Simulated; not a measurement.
Sr3V2O8 (R-3m): the band gap by level of theory

What experiment reports for this phase, and the runs try to reproduce:
- lattice constant a: 5.6215 ± 0.0004 Å (hexagonal a; 300 K; powder XRD, Rietveld refinement; powder; room-temperature phase; a structural transition is reported at 110 K; “Singlet ground state in the spin-1/2 dimer compound Sr3Cr2O8”, 2007, arxiv:cond-mat/0702309)
- lattice constant c: 20.1152 ± 0.0015 Å (hexagonal c; 300 K; powder XRD, Rietveld refinement; powder; room-temperature phase; a structural transition is reported at 110 K; “Singlet ground state in the spin-1/2 dimer compound Sr3Cr2O8”, 2007, arxiv:cond-mat/0702309)

The calculated numbers come from a plane-wave code. The values are computed, non-magnetic.

Sr3V2O8 (R-3m) from a database of computed structures, relaxed with r2SCAN. Space group R-3m (No. 166), trigonal; conventional cell a = 5.609 Å, c = 20.119 Å, 14.06 Å³ an atom. Sr has 10 O at 2.41–2.87 Å; Sr has 6 O at 2.61 Å; V has 4 O at 1.69–1.71 Å; O has 1 V at 1.71 Å and 4 Sr at 2.60–2.87 Å; O has 1 V at 1.69 Å and 1 Sr at 2.41 Å.

```cif
data_structure
_symmetry_space_group_name_H-M 'P 1'
_symmetry_Int_Tables_number 1
_cell_length_a 7.4473
_cell_length_b 7.4473
_cell_length_c 7.4473
_cell_angle_alpha 44.243
_cell_angle_beta 44.243
_cell_angle_gamma 44.243
_cell_volume 182.72
loop_
_atom_site_label
_atom_site_type_symbol
_atom_site_fract_x
_atom_site_fract_y
_atom_site_fract_z
_atom_site_occupancy
Sr1 Sr 0.79804 0.79804 0.79804 1
Sr2 Sr 0.20196 0.20196 0.20196 1
Sr3 Sr 0.00000 0.00000 0.00000 1
V1 V 0.59394 0.59394 0.59394 1
V2 V 0.40606 0.40606 0.40606 1
O1 O 0.73113 0.23342 0.73113 1
O2 O 0.23342 0.73113 0.73113 1
O3 O 0.73113 0.73113 0.23342 1
O4 O 0.26887 0.76658 0.26887 1
O5 O 0.76658 0.26887 0.26887 1
O6 O 0.32194 0.32194 0.32194 1
O7 O 0.67806 0.67806 0.67806 1
O8 O 0.26887 0.26887 0.76658 1
```

Relaxed lattice by functional, symmetry kept:
```json
{"functional": "PBE", "k mesh": "6×6×6", "a (Å)": "5.689", "c (Å)": "20.181", "volume (Å³/atom)": "14.50"}
{"functional": "r2SCAN", "k mesh": "6×6×6", "a (Å)": "5.609", "c (Å)": "20.119", "volume (Å³/atom)": "14.06"}
```

Band edges at fixed r2SCAN geometry:

| level | k mesh | gap (eV) | kind | edges | least direct gap (eV) |
| --- | --- | --- | --- | --- | --- |
| PBE | 6×6×6 | 3.70 | indirect | T → L | 3.87 |
| PBE+SOC | 6×6×6 | 3.70 | indirect | T → L | 3.87 |
| r2SCAN | 6×6×6 | 4.10 | indirect | T → L | 4.26 |
| HSE06 | 4×4×4 | 5.29 | indirect | Γ → L | 5.49 |
| PBE0 | 4×4×4 | 6.06 | indirect | Γ → L | 6.26 |

PBE: smearing of 0.02 eV; the others have fixed occupations.
Wave cutoffs: 420 eV, 500 eV (r2SCAN).

With HSE06 the valence top lies at Γ and the conduction bottom at L, 5.29 eV higher; the smallest vertical gap, at k = (1/3, 1/3, -1/3), is 5.49 eV. Spin-orbit coupling changes the PBE gap by -0.01 eV, to 3.70 eV.

r2SCAN covers 25 % of the step from PBE to HSE06. For gaps to 0.1 eV, spin-orbit coupling (up to 0.01 eV here) can be left out. All these functionals give a gap of the same kind, indirect.

r2SCAN (ground state on 4×4×4): The clamped-ion dielectric constant comes out as 3.57 along x and y, 3.62 along z. Born charges, averaged over directions: Sr +2.57 to +2.87, V +3.39, O -1.92 to -1.77 e. The program notes that the ground state's band table doesn't vouch for all the bands that the response reads.

Set against measured values:
- Lattice constant a, measured 5.6215 Å: PBE 5.689 (+1.2 %), r2SCAN 5.609 (-0.2 %).
- Lattice constant c, measured 20.1152 Å: PBE 20.181 (+0.3 %), r2SCAN 20.119 (0.0 %).
The calculated lattice is static; the measured one holds thermal expansion and zero-point motion. Reports marked as nanostructured, strained, doped, implanted or mixed samples, and transport gaps, were set aside.

Only the levels marked +SOC include spin-orbit coupling.

Coordinates of k points refer to the reciprocal vectors of the primitive cell of the runs.

Run times: 8 timed runs behind this (inputs of 13 atoms) took 18 s to 2.1 min of wall time each (median 75 s), on one NVIDIA H100 GPU, with 2 threads of AMD EPYC 7R13 (Zen 3). Among them: r2SCAN single point, 18 s; PBE band structure, 29 s; r2SCAN relaxation, 70 s; PBE relaxation, 80 s; HSE06 single point, 1.8 min; PBE0 single point, 2.1 min. The times give a sense of scale, and aren't a controlled comparison. The hosts were shared with other jobs. The program was a development build.
